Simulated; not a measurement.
## Trial inputs on TiNb

All trials start from this input:

```yaml
crystal:
  lattice:
    - [1.64100443, -2.31804545, 0.0]
    - [1.64100443, 2.31804545, 0.0]
    - [0.0, 0.0, 4.64594597]
  atoms:
    - { symbol: Ti, position: [0.5, 0.5, 0.5] }
    - { symbol: Nb, position: [0.0, 0.0, 0.0] }
basis:
  ecutwfc: 420
kpoints:
  mp_grid: { grid: [6, 6, 4] }
hamiltonian:
  xc: pbe
scf:
  occupations: { method: gaussian, width: 0.1 }
output:
  forces: true
  stress: true
  eigenvalues: true
```

Command:

```bash
dft run input.yaml --threads 1 --pin off --max-ram 1331MiB --backend cpu --events-out ev --progress --plain --runs-dir out
```

The run converges in 7 SCF iterations on 39 irreducible k-points: pressure -0.80 GPa, no gap.

The inputs are trials, many of them unsound on purpose. Their numbers show the effect of the settings and aren't properties of the material. Each trial's input is given as a difference from the reference's; energies are extrapolated to zero smearing where there is one, and pressure is positive in compression. Charged cells sit in a uniform background, and their pressures hang on that convention.

Trial 1 (volume scaled):

```diff
 crystal:
   lattice:
-    - [1.64100443, -2.31804545, 0.0]
-    - [1.64100443, 2.31804545, 0.0]
-    - [0.0, 0.0, 4.64594597]
+    - [1.66259907, -2.3485495462, 0.0]
+    - [1.66259907, 2.3485495462, 0.0]
+    - [0.0, 0.0, 4.7070838491]
 scf:
-  occupations: { method: gaussian, width: 0.1 }
+  occupations: { method: fermi_dirac, width: 0.045 }
 output:
-  forces: true
-  stress: true
+  forces: false
+  stress: false
```

The run converges in 6 SCF iterations on 39 irreducible k-points: energy 14.4 meV per atom above the reference, no gap.

Trial 2:

```diff
 basis:
+  ecutrho_ratio: 10
 kpoints:
-  mp_grid: { grid: [6, 6, 4] }
+  mp_grid: { grid: [2, 2, 1] }
 hamiltonian:
+  hubbard: { sites: [{ species: Ti, l: d, u_eff: 3.0 }] }
 scf:
-  occupations: { method: gaussian, width: 0.1 }
+  occupations: { method: methfessel_paxton, width: 0.074 }
+  lower_state_search: "off"
+  max_iter: 20
 output:
+  efg: {}
```

The run converges in 10 SCF iterations on 3 irreducible k-points: pressure -14.30 GPa, no gap. It warns that the count of filled bands differs between k-points; that field gradients leave spin–orbit coupling out. Under a U the state reached may not be the lowest.

Trial 3:

```diff
 basis:
-  ecutwfc: 420
+  ecutwfc: 390
 kpoints:
-  mp_grid: { grid: [6, 6, 4] }
+  mp_grid: { grid: [2, 2, 1] }
 hamiltonian:
+  pseudopotentials: { kind: nc, source: vasp }
 scf:
+  mixing: { algorithm: broyden, ndim: 1, beta: 1.0, preconditioner: none }
+  initial_density: { chi_scale: 0, normalization: atom }
+  eigensolver: { real_solve: false }
+  convergence: { dr2_threshold: "1e-12 eV" }
+  max_iter: 65
 output:
-  forces: true
-  stress: true
+  forces: false
+  stress: false
```

The program refuses the input:

```text
Error: YAML parse error: error: line 15 column 41: unknown variant `vasp`, expected one of jth, dft, spms
```

Next try, with these keys changed back:

```diff
 hamiltonian:
-  pseudopotentials: { kind: nc, source: vasp }
```

The run converges in 45 SCF iterations on 3 irreducible k-points: energy 1.11 eV per atom below the reference, no gap. It warns that the cutoff lies under the recommended one, 420 eV for these potentials.

Trial 4 (strained):

```diff
 crystal:
   lattice:
-    - [1.64100443, -2.31804545, 0.0]
-    - [1.64100443, 2.31804545, 0.0]
-    - [0.0, 0.0, 4.64594597]
+    - [1.6784162921, -2.1858570795, 0.0458844454]
+    - [1.564868425, 2.1054736026, -0.0009959877]
+    - [0.0635432012, -0.0469800882, 4.7830743085]
 hamiltonian:
+  dispersion: d3bj
 scf:
+  lower_state_search: standard
```

The run converges in 7 SCF iterations on 76 irreducible k-points: pressure 1.71 GPa, no gap.

Trial 5 (origin moved):

```diff
 crystal:
   atoms:
-    - { symbol: Ti, position: [0.5, 0.5, 0.5] }
-    - { symbol: Nb, position: [0.0, 0.0, 0.0] }
+    - { symbol: Ti, position: [1.37, 0.566, 0.506] }
+    - { symbol: Nb, position: [0.87, 0.066, 0.006] }
 basis:
+  precision: f64
 kpoints:
-  mp_grid: { grid: [6, 6, 4] }
+  mp_grid: { grid: [6, 6, 1] }
```

The run converges in 6 SCF iterations on 13 irreducible k-points: energy 346 meV per atom below the reference, pressure -3.77 GPa, no gap.

Trial 6:

```diff
 basis:
-  ecutwfc: 420
+  ecutwfc: 200
```

The run converges in 8 SCF iterations on 39 irreducible k-points: energy 3.84 eV per atom above the reference, pressure 4.86 GPa (unreliable at so low a cutoff), no gap. It warns that the cutoff lies under the recommended one, 420 eV for these potentials.

Trial 7:

```diff
 basis:
-  ecutwfc: 420
+  ecutwfc: 380
 hamiltonian:
-  xc: pbe
+  xc: lda
 scf:
+  mixing: { preconditioner: local_kerker }
+  initial_density: { chi_scale: 0, normalization: atom }
+  max_iter: 99
```

The run converges in 9 SCF iterations on 39 irreducible k-points: pressure -10.26 GPa, no gap. It warns that the cutoff lies under the recommended one, 420 eV for these potentials.

Trial 8:

```diff
 kpoints:
-  mp_grid: { grid: [6, 6, 4] }
+  mp_grid: { kspacing: 0.87 }
 scf:
-  occupations: { method: gaussian, width: 0.1 }
+  occupations: { method: tetrahedron_uncorrected }
+  n_extra_bands: 30
```

The run converges in 7 SCF iterations on 8 irreducible k-points: energy 74.2 meV per atom below the reference, pressure -1.76 GPa, no gap. It warns that the printed bands weren't solved further after the SCF.

Trial 9:

```diff
 hamiltonian:
+  hubbard: { sites: [{ species: Ti, l: d, u_eff: 5.4 }] }
 scf:
+  max_iter: 60
+  self_checks: high
```

The run converges in 21 SCF iterations on 39 irreducible k-points: pressure 9.72 GPa, no gap. It warns that the count of filled bands differs between k-points.

Trial 10 (volume scaled):

```diff
 crystal:
   lattice:
-    - [1.64100443, -2.31804545, 0.0]
-    - [1.64100443, 2.31804545, 0.0]
-    - [0.0, 0.0, 4.64594597]
+    - [1.7629918928, -2.4903621592, 0.0]
+    - [1.7629918928, 2.4903621592, 0.0]
+    - [0.0, 0.0, 4.9913119854]
+total_charge: 1
 kpoints:
-  mp_grid: { grid: [6, 6, 4] }
+  mp_grid: { grid: [4, 1, 3] }
+  band_path: { path: [[0, 0, 0], [0.5, 0, 0], [0.5, 0.5, 0.5]], npoints: 4 }
```

The run converges in 10 SCF iterations on 6 irreducible k-points: pressure 5.19 GPa (with the neutralising background of the charged cell), no gap. It warns that the mesh lowers the symmetry.

Wall-clock times with 2 atoms in the input, where recorded: PBE single point (7 runs), 1.9 to 4.8 s each; LDA single point, 3.4 s; PBE+D3(BJ) single point, 4.6 s; PBE+U single point (2 runs), 5.8 to 10 s each. They ran on one thread (processor not recorded). This isn't a like-for-like benchmark. The program was a development build.
